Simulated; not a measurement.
Space group I4/mcm (No. 140). a = 5.580 Å, b = 5.580 Å, c = 4.790 Å, α = 90.00°, β = 90.00°, γ = 90.00°
```json
{"atom": "B", "site": "4a", "symmetry": "422", "x": "0.0000", "y": "0.0000", "z": "0.2500"}
{"atom": "W", "site": "8h", "symmetry": "m.2m", "x": "0.1701", "y": "0.6701", "z": "0.0000"}
```

Equation of state of this BW2 structure (not necessarily the ground state), with shape and atoms relaxed at each volume where symmetry leaves them free. It has no gap at any of these volumes. Method: DFT PBE, scalar-relativistic, plane waves, PAW.

Settings: cutoff 420 eV, Γ-centred mesh 10×10×10 on the computed 6-atom cell, Gaussian smearing of 0.10 eV; no spin polarisation.

```tsv
V (Å³/atom)	E − E(largest V) (meV/atom)	P (GPa)
10.938	120.11	54.65
11.311	13.21	37.68
11.684	-57.09	23.12
12.057	-95.97	10.65
12.429	-107.98	-0.01
12.802	-97.05	-9.12
13.175	-66.48	-16.93
13.672	0.00	-25.59
```

Question: Fit a third-order Birch–Murnaghan equation to E(V).

Answer: V0 = 12.43 Å³/atom, B0 = 328 GPa, B0' = 4.2.

Spin-orbit coupling is left out, which matters for the bands of heavy elements.

Wall times with 6 atoms in the input, where recorded: PBE fixed-volume relaxation (7 runs), 12 to 16 s each on 2 threads of Intel Xeon 6975P-C (Granite Rapids); PBE cell relaxation, 40 s on 2 threads of Arm Neoverse V2. This isn't a like-for-like benchmark. The hosts were shared, so the times are rough. The program was a development build.
